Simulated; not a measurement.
TiPd2, 3 atoms in the cell. The structure is tetragonal, space group I4/mmm (No. 139). The conventional cell has a = 3.275 Å, b = 3.275 Å, c = 8.776 Å, α = 90.00°, β = 90.00°, γ = 90.00°. Pd (site symmetry 4mm) has 5 Ti at 2.69 to 3.01 Å and 5 Pd at 2.75 to 2.83 Å as nearest neighbours. Ti (site symmetry 4/mmm) has 10 Pd at 2.69 to 3.01 Å as nearest neighbours. The cell comes from a database or a generator and needn't be the stable form of this composition.

```yaml
Program: an electronic-structure code
Task: band structure
Functional: PBEsol
Potentials_or_basis: all-electron LAPW, scalar-relativistic
Cutoff: 247 eV (chosen from the basis error)
Basis_error_allowed: 0.002 eV/atom
k_mesh: 11 × 11 × 11
Occupations: fermi-dirac, width 0.05 eV
Spin: no spin polarisation
```

Potentials or basis: all-electron LAPW, scalar-relativistic.

Command:

```console
$ dft run input.yaml --threads 2 --pin off --max-ram 8192MiB --backend cpu --events-out ev --progress --plain --runs-dir out
```

Hardware: 2 threads of Intel(R) Xeon(R) Platinum 8488C (Sapphire Rapids), with other jobs on the host.

Question: Estimate the wall time of this run.

Answer: It took 31 s on 2 threads of Intel(R) Xeon(R) Platinum 8488C (Sapphire Rapids), with other jobs on the host, peak memory 0.78 GiB. Counts: scf iterations 13, plane waves 411, k points 126, bands 41.
